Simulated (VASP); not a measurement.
# MgF2 (Sellaite) (P4_2/mnm) in VASP: single point with HF

Aim: the single point of MgF2 (Sellaite) with HF.

All numbers are computed with VASP 6.6.1; they aren't measurements. Logs are shortened: lines on timing, memory, paths and dates and some standing lists are left out, and cuts for length are marked.

## (1) Starting point

Symmetry: P4_2/mnm, No. 136, tetragonal system. The conventional cell has a = 4.625 Å, b = 4.625 Å, c = 3.052 Å, α = 90.00°, β = 90.00°, γ = 90.00°. Mg (site symmetry mmm) has 6 F at 1.98 to 2.00 Å as nearest neighbours. Around F (site symmetry m2m) lie 3 Mg at 1.98 to 2.00 Å.

## (2) Single point, HF

Input file POSCAR:

```
MgF2
1.0
    4.6250000000      0.0000000000      0.0000000000
    0.0000000000      4.6250000000      0.0000000000
    0.0000000000      0.0000000000      3.0520000000
Mg F
2 4
Direct
    0.0000000000      0.0000000000      0.0000000000
    0.5000000000      0.5000000000      0.5000000000
    0.3030000000      0.3030000000      0.0000000000
    0.1970000000      0.8030000000      0.5000000000
    0.6970000000      0.6970000000      0.0000000000
    0.8030000000      0.1970000000      0.5000000000
```

Input file INCAR.step1:

```
SYSTEM = MgF2
ALGO = Normal
EDIFF = 1E-5
ENCUT = 520
GGA = PE
ISIF = 2
ISMEAR = 0
LASPH = .TRUE.
LCHARG = .FALSE.
LREAL = .FALSE.
LUSENCCL = .FALSE.
LWAVE = .TRUE.
NBANDS = 25
NELM = 60
PREC = Accurate
SIGMA = 0.01
```

Input file INCAR.step2:

```
SYSTEM = MgF2
AEXX = 1.0
AGGAC = 0.0
ALDAC = 0.0
ALGO = Normal
EDIFF = 1E-6
ENCUT = 520
GGA = PE
ISIF = 2
ISMEAR = 0
ISTART = 1
LASPH = .TRUE.
LCHARG = .FALSE.
LHFCALC = .TRUE.
LREAL = .FALSE.
LUSENCCL = .FALSE.
LWAVE = .FALSE.
NBANDS = 25
NELM = 60
PREC = Accurate
PRECFOCK = Fast
SIGMA = 0.01
```

Input file KPOINTS:

```
k-points
0
G
  4 4 4
  0 0 0
```

Potentials or basis: VASP PAW PBE potentials, release 64 (Mg, F).

Launch:

```console
cat potpaw_PBE.64/Mg/POTCAR potpaw_PBE.64/F/POTCAR > POTCAR
cp INCAR.step1 INCAR
mpirun -np 1 vasp_std > vasp.out
cp INCAR.step2 INCAR
mpirun -np 1 vasp_std > vasp.out
```

OUTCAR:

```text
SYSTEM = MgF2
   AEXX = 1.0
   EDIFF = 1E-6
   ENCUT = 520
   GGA = PE
   ISIF = 2
   ISMEAR = 0
   ISTART = 1
   LASPH = .TRUE.
   LHFCALC = .TRUE.
   LREAL = .FALSE.
   NELM = 60
   PREC = Accurate
   PRECFOCK = Fast

 ion  position               nearest neighbor table
   1  0.000  0.000  0.000-   3 1.98   5 1.98   4 2.00   6 2.00   4 2.00   6 2.00   2 3.61   2 3.61
                             2 3.61   2 3.61   2 3.61   2 3.61   2 3.61   2 3.61
   2  0.500  0.500  0.500-   4 1.98   6 1.98   5 2.00   3 2.00   3 2.00   5 2.00   1 3.61   1 3.61
                             1 3.61   1 3.61   1 3.61   1 3.61   1 3.61   1 3.61
   3  0.303  0.303  0.000-   1 1.98   2 2.00   2 2.00
   4  0.197  0.803  0.500-   2 1.98   1 2.00   1 2.00
   5  0.697  0.697  0.000-   1 1.98   2 2.00   2 2.00
   6  0.803  0.197  0.500-   2 1.98   1 2.00   1 2.00

  LATTYP: Found a simple tetragonal cell.
 ALAT       =     4.6250000000
 C/A-ratio  =     0.6598918919

  Lattice vectors:

 A1 = (   4.6250000000,   0.0000000000,   0.0000000000)
 A2 = (   0.0000000000,   4.6250000000,   0.0000000000)
 A3 = (   0.0000000000,   0.0000000000,   3.0520000000)

Analysis of symmetry for initial positions (statically):
=====================================================================
 Subroutine PRICEL returns:
 Original cell was already a primitive cell.

 Routine SETGRP: Setting up the symmetry group for a
 simple tetragonal supercell.

 Subroutine GETGRP returns: Found 16 space group operations
 (whereof  8 operations were pure point group operations)
 out of a pool of 16 trial point group operations.

The static configuration has the point symmetry D_2h.
 The point group associated with its full space group is D_4h.

Analysis of symmetry for dynamics (positions and initial velocities):
=====================================================================
 Subroutine PRICEL returns:
 Original cell was already a primitive cell.

 Routine SETGRP: Setting up the symmetry group for a
 simple tetragonal supercell.

 Subroutine GETGRP returns: Found 16 space group operations
 (whereof  8 operations were pure point group operations)
 out of a pool of 16 trial point group operations.

The dynamic configuration has the point symmetry D_2h.
 The point group associated with its full space group is D_4h.

 Subroutine INISYM returns: Found 16 space group operations
 (whereof  8 operations are pure point group operations),
 and found     1 'primitive' translations

----------------------------------------------------------------------------------------

                                     Primitive cell

  volume of cell :      65.2842

  direct lattice vectors                    reciprocal lattice vectors
     4.625000000  0.000000000  0.000000000     0.216216216  0.000000000  0.000000000
     0.000000000  4.625000000  0.000000000     0.000000000  0.216216216  0.000000000
     0.000000000  0.000000000  3.052000000     0.000000000  0.000000000  0.327653997

  length of vectors
     4.625000000  4.625000000  3.052000000     0.216216216  0.216216216  0.327653997

  position of ions in fractional coordinates (direct lattice)
     0.000000000  0.000000000  0.000000000
     0.500000000  0.500000000  0.500000000
     0.303000000  0.303000000  0.000000000
     0.197000000  0.803000000  0.500000000
     0.697000000  0.697000000  0.000000000
     0.803000000  0.197000000  0.500000000

  ion indices of the primitive-cell ions
   primitive index   ion index
                 1           1
                 2           2
                 3           3
                 4           4
                 5           5
                 6           6

----------------------------------------------------------------------------------------

 KPOINTS: k-points

Automatic generation of k-mesh.
 Grid dimensions read from file:
 generate k-points for:    4    4    4

 Generating k-lattice:

  Cartesian coordinates                     Fractional coordinates (reciprocal lattice)
     0.054054054  0.000000000  0.000000000     0.250000000  0.000000000  0.000000000
     0.000000000  0.054054054  0.000000000     0.000000000  0.250000000  0.000000000
     0.000000000  0.000000000  0.081913499     0.000000000  0.000000000  0.250000000

  Length of vectors
     0.054054054  0.054054054  0.081913499

  Shift w.r.t. Gamma in fractional coordinates (k-lattice)
     0.000000000  0.000000000  0.000000000

 Subroutine IBZKPT returns following result:
 ===========================================

 Found     18 irreducible k-points:

 Following reciprocal coordinates:
            Coordinates               Weight
  0.000000  0.000000  0.000000      1.000000
  0.250000  0.000000  0.000000      4.000000
  0.500000  0.000000  0.000000      2.000000
  0.250000  0.250000  0.000000      4.000000
  0.500000  0.250000  0.000000      4.000000
  0.500000  0.500000  0.000000      1.000000
[... 10 lines left out ...]
  0.500000  0.250000  0.500000      4.000000
  0.500000  0.500000  0.500000      1.000000
   k-points           NKPTS =     18   k-points in BZ     NKDIM =     64   number of bands    NBANDS=     25
   number of dos      NEDOS =    301   number of ions     NIONS =      6
   total plane-waves  NPLWV =  31104
   dimension x,y,z NGX =    36 NGY =   36 NGZ =   24
   dimension x,y,z NGXF=    72 NGYF=   72 NGZF=   48
   ions per type =               2   4
   NGX,Y,Z   is equivalent  to a cutoff of  12.94, 12.94, 13.07 a.u.
   NGXF,Y,Z  is equivalent  to a cutoff of  25.88, 25.88, 26.15 a.u.
 SYSTEM =  MgF2
   PREC   = accura    normal or accurate (medium, high low for compatibility)
   ISTART =      1    job   : 0-new  1-cont  2-samecut
   ICHARG =      0    charge: 1-file 2-atom 10-const
   ISPIN  =      1    spin polarized calculation?
   LNONCOLLINEAR =      F non collinear calculations
   LSORBIT =      F    spin-orbit coupling
   LASPH  =      T    aspherical Exc in radial PAW
   ENCUT  =  520.0 eV  38.22 Ry    6.18 a.u.   8.60  8.60  5.67*2*pi/ulx,y,z
   NELM   =     60;   NELMIN=  2; NELMDL=  0     # of ELM steps
   EDIFF  = 0.1E-05   stopping-criterion for ELM
   LREAL  =      F    real-space projection
   EDIFFG = 0.1E-04   stopping-criterion for IOM
   NSW    =      0    number of steps for IOM
   IBRION =     -1    ionic relax: 0-MD 1-quasi-New 2-CG
   NFREE  =      0    steps in history (QN), initial steepest desc. (CG)
   ISIF   =      2    stress and relaxation
   ISYM   =      3    0-nonsym 1-usesym 2-fastsym
   POTIM  = 0.5000    time-step for ionic-motion
   TEBEG  =    0.0;   TEEND  =   0.0 temperature during run
   PSTRESS=    0.0 pullay stress
   NELECT =      32.0000    total number of electrons
   NUPDOWN=      -1.0000    fix difference up-down
   EMIN   =  10.00;   EMAX   =-10.00  energy-range for DOS
   EFERMI =   0.00;   METHOD = LEGACY
   ISMEAR =     0;   SIGMA  =   0.01  broadening in eV -4-tet -1-fermi 0-gaus
   EFERMI_NEDOS =   21; number of points for ismear=-14 and -15
   IALGO  =     38    algorithm
   IMIX   =      1    mixing-type and parameters
     AMIX     =   0.40;   BMIX     =  1.00
     AMIX_MAG =   1.60;   BMIX_MAG =  1.00
  volume/ion in A,a.u.               =      10.88        73.43
  Fermi-wavevector in a.u.,A,eV,Ry     =   1.290790  2.439239 22.669184  1.666138
  Thomas-Fermi vector in A             =   2.422600
   LORBIT       =      0    0 simple, 1 ext, 2 COOP (PROOUT), +10 PAW based schemes
   GGA     = PE    functional components
   LHFCALC =     T    Hartree Fock is set to
   PRECFOCK=fast      Normal, Fast or Accurate (Low or Medium for compatibility)
   ENCUT4O =  -1.0   cutoff for four orbital integrals eV
   NKREDX  =     1    reduce k-point grid by
   NKREDY  =     1    reduce k-point grid by
   NKREDZ  =     1    reduce k-point grid by
   AEXX    =    1.0000 exact exchange contribution
   HFSCREEN=    0.0000 screening length (either q_TF or 0.3 A-1)
   HFSCREENC=   0.0000 screening length for correlation (either q_TF or 0.3 A-1)
   ENCUTFOCK=  -1.0 apply spherical cutoff to Coloumb kernel
   IVDW    =     0    specifies the selected vdW correction
   LEPSILON=     F    determine dielectric tensor
   LRPA    =     F    only Hartree local field effects (RPA)
 non-spin polarized calculation
 Gauss-broadening in eV      SIGMA  =   0.01
  energy-cutoff  :      520.00
  volume of cell :       65.28
 maximum number of plane-waves:      1772
 NGX is ok and might be reduce to    36
  NGX = 24; NGY = 24; NGZ = 14

 number of electron      32.0000032 magnetization

 Free energy of the ion-electron system (eV)
  ---------------------------------------------------
  ext. energy  EPLUGINS =         0.00000000
  ---------------------------------------------------
  free energy    TOTEN  =       -61.49423697 eV

  energy without entropy =      -61.49423697  energy(sigma->0) =      -61.49423697

 E-fermi :  -8.7954     XC(G=0):   0.0000

 val. band max:       -8.9281313668   @ k =   0.0000   0.0000   0.0000
 cond. band min:      10.7878092069   @ k =   0.0000   0.0000   0.0000
 fundamental gap:     19.7159405737
 Fermi energy:        -8.7953984808

 k-point     1 :       0.0000    0.0000    0.0000
  band No.  band energies     occupation
      1     -35.7304      2.00000
      2     -34.8396      2.00000
      3     -34.8396      2.00000
      4     -34.7277      2.00000
      5     -13.2702      2.00000
      6     -11.7559      2.00000
[... 17 lines left out ...]
     24      23.6960      0.00000
     25      23.6960      0.00000

 k-point     2 :       0.2500    0.0000    0.0000
  band No.  band energies     occupation
      1     -35.6207      2.00000
      2     -35.0216      2.00000
      3     -34.8086      2.00000
      4     -34.6990      2.00000
      5     -13.0211      2.00000
      6     -11.7483      2.00000
[... 17 lines left out ...]
     24      22.9982      0.00000
     25      23.5099      0.00000
[... 418 lines left out ...]
     24      20.3247      0.00000
     25      21.8348      0.00000

 k-point    18 :       0.5000    0.5000    0.5000
  band No.  band energies     occupation
      1     -35.0089      2.00000
      2     -35.0089      2.00000
      3     -34.7975      2.00000
      4     -34.7975      2.00000
      5     -12.9346      2.00000
      6     -12.9346      2.00000
[... 17 lines left out ...]
     24      20.1208      0.00000
     25      22.4722      0.00000

------------------------ aborting loop because EDIFF is reached ----------------------------------------

  FORCE on cell =-STRESS in cart. coord.  units (eV):
  Direction    XX          YY          ZZ          XY          YZ          ZX
  --------------------------------------------------------------------------------------
  -------------------------------------------------------------------------------------
  Total       -0.0396129     -0.0396129     -0.3272501      0.0000000      0.0000000      0.0000000
  in kB       -0.9721641     -0.9721641     -8.0312359      0.0000000      0.0000000      0.0000000
  external PRESSURE =      -3.3251881 kB  Pullay stress =       0.0000000 kB

 VOLUME and BASIS-vectors are now :
 -----------------------------------------------------------------------------
  energy-cutoff  :      520.00
  volume of cell :       65.28
      direct lattice vectors                 reciprocal lattice vectors
     4.625000000  0.000000000  0.000000000     0.216216216  0.000000000  0.000000000
     0.000000000  4.625000000  0.000000000     0.000000000  0.216216216  0.000000000
     0.000000000  0.000000000  3.052000000     0.000000000  0.000000000  0.327653997

 POSITION                                       TOTAL-FORCE (eV/Angst)
 -----------------------------------------------------------------------------------
      0.00000      0.00000      0.00000         0.000000      0.000000      0.000000
      2.31250      2.31250      1.52600         0.000000      0.000000      0.000000
      1.40137      1.40137      0.00000         0.018588      0.018588     -0.000000
      0.91113      3.71387      1.52600        -0.018588      0.018588     -0.000000
      3.22363      3.22363      0.00000        -0.018588     -0.018588      0.000000
      3.71387      0.91113      1.52600         0.018588     -0.018588      0.000000
 -----------------------------------------------------------------------------------
    total drift:                                0.000000      0.000000     -0.000000

  FREE ENERGIE OF THE ION-ELECTRON SYSTEM (eV)
  ---------------------------------------------------
  free  energy   TOTEN  =       -61.4942369746 eV

  energy  without entropy=      -61.4942369746  energy(sigma->0) =      -61.49423697
```

Wall time 9.1 min (1 × NVIDIA H100 80GB with 1 thread of AMD EPYC 7R13 (Zen 3), shared host); peak memory 1.2 GiB.

What came out:

* Free energy: -61.4942 eV
* Pressure: -0.3 GPa
* Largest force: 0.026 eV/Å
* Band gap on the k mesh: 19.72 eV, direct

Forces on the atoms (eV/Å):
```
Mg   0.000  0.000  0.000
Mg   0.000  0.000  0.000
F    0.019  0.019  0.000
F   -0.019  0.019  0.000
F   -0.019 -0.019  0.000
F    0.019 -0.019  0.000
```

Stress tensor (GPa, compression positive):
```
-0.10  0.00  0.00
 0.00 -0.10  0.00
 0.00  0.00 -0.80
```

Levels at points of the mesh, in eV from the valence-band top:
```
           k point  band 12  band 13  band 14  band 15  band 16  band 17  band 18  band 19  band 20  band 21
(0.00, 0.00, 0.00)    -1.15    -0.54    -0.20    -0.20     0.00    19.72    25.22    25.22    26.61    27.49
(0.50, 0.00, 0.00)    -1.33    -0.85    -0.85    -0.37    -0.37    22.33    22.33    26.51    26.51    28.97
(0.50, 0.50, 0.00)    -1.21    -0.92    -0.92    -0.85    -0.85    24.09    24.09    24.55    24.55    30.76
(0.00, 0.00, 0.50)    -1.32    -1.30    -1.30    -0.99    -0.99    24.98    24.98    28.31    28.31    28.35
(0.50, 0.00, 0.50)    -1.34    -0.75    -0.75    -0.69    -0.69    25.85    25.85    26.82    26.82    29.06
(0.50, 0.50, 0.50)    -1.27    -0.75    -0.75    -0.45    -0.45    25.97    25.97    26.85    26.85    28.03
```

Caveat: the k mesh is coarse (spacing up to 0.51 Å⁻¹), so the values aren't converged, least of all with exact exchange; the PAW data sets were made with another functional, which shifts forces and pressure a little.
